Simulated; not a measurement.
# Two runs on ScAs

The cell is COD entry 9008711, as deposited and not checked against the literature; nothing was relaxed. It differs from other determinations.

First run: DFT, PBE, PAW with the program's default frozen-core files, scalar-relativistic.

Command: `dft run input.yaml --threads 1 --pin off --max-ram 2048MiB --backend cpu --events-out ev --progress --plain --runs-dir out` The run took 1.6 s on 1 thread of Intel(R) Xeon(R) 6975P-C (Granite Rapids), with other jobs on the host, peak memory 0.41 GiB.

```yaml
crystal:
  lattice:
    - [0.0, 2.7435, 2.7435]
    - [2.7435, 0.0, 2.7435]
    - [2.7435, 2.7435, 0.0]
  atoms:
    - { symbol: Sc, position: [0.0, 0.0, 0.0] }
    - { symbol: As, position: [0.5, 0.5, 0.5] }
kpoints:
  mp_grid: { grid: [5, 5, 5] }
scf:
  occupations: { method: fermi_dirac, width: 0.03 }
hamiltonian:
  xc: pbe
  pseudopotentials: { kind: paw }
output:
  forces: true
  stress: true
  eigenvalues: true
  efg: { contact_densities: true }
```

Result: converged; pressure 0.00 GPa; no gap on the k mesh; 6 SCF iterations.

The input is then changed:

```diff
@@ -8,5 +8,5 @@
     - { symbol: As, position: [0.5, 0.5, 0.5] }
 kpoints:
-  mp_grid: { grid: [5, 5, 5] }
+  mp_grid: { grid: [5, 5, 5], shift: [0.5, 0.5, 0.5] }
 scf:
   occupations: { method: fermi_dirac, width: 0.03 }
```

Task: What does the second run give?

Result: It converged; energy at zero smearing -0.7 meV/atom from the first run; pressure 0.00 GPa; gap on the k mesh 0.06 eV (the mesh can miss the band edges); 6 SCF iterations.
